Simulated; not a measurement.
NaI: from pressures at one cell to lattice constants

```cif
data_structure
_symmetry_space_group_name_H-M 'P 1'
_symmetry_Int_Tables_number 1
_cell_length_a 4.5770
_cell_length_b 4.5770
_cell_length_c 4.5770
_cell_angle_alpha 60.000
_cell_angle_beta 60.000
_cell_angle_gamma 60.000
_cell_volume 67.80
loop_
_atom_site_label
_atom_site_type_symbol
_atom_site_fract_x
_atom_site_fract_y
_atom_site_fract_z
_atom_site_occupancy
Na1 Na 0.00000 0.00000 0.00000 1
I1 I 0.50000 0.50000 0.50000 1
```

The runs use the primitive cell with vectors (0.000, 3.236, 3.236), (3.236, 0.000, 3.236), (3.236, 3.236, 0.000) Å, to which the k mesh refers.

The cell is COD entry 9008681, as deposited and not checked against the literature; nothing was relaxed.

No spin–orbit coupling, which matters for the heavy atoms here.

All-electron LAPW, scalar-relativistic.

Sampling and basis: a Γ-centred 8×8×8 k mesh, Fermi–Dirac smearing of 0.02 eV, basis error target 1 meV/atom, no spin polarisation.

With PBE, a Birch–Murnaghan fit over five volumes gives V0 = 34.82 Å³/atom, B0 = 15.1 GPa and B0′ = 4.68. At the listed cell (33.90 Å³/atom) the functionals give these pressures:

```tsv
functional	P (GPa)
PBE	0.43
LDA	-1.64
PBEsol	-0.50
r²SCAN	-0.10
```

(1) Taking the stiffness at this cell, B = B0 + B0′P = 17.1 GPa, to hold for all functionals, estimate each one's zero-pressure volume for this shape.

## Answers

(1) Murnaghan's form from the cell, V0 = V (1 − B0′P/B)^(−1/B0′), gives PBEsol 32.98, r²SCAN 33.71 Å³/atom, against 34.82 for PBE; in length, PBEsol -1.8 %, r²SCAN -1.1 % from PBE. Each functional's own stiffness differs, by 20 to 30 % at times, and the shifts of volume are uncertain by as much. LDA lies too far from zero pressure for this estimate.

Timing: 8 timed runs behind this (inputs of 2 atoms) took 2.9 to 5.8 s of wall time each (median 3.6 s), on one thread of Intel Xeon Platinum 8488C (Sapphire Rapids), where recorded. Some hosts were shared, so the times are rough. The program was a development build.
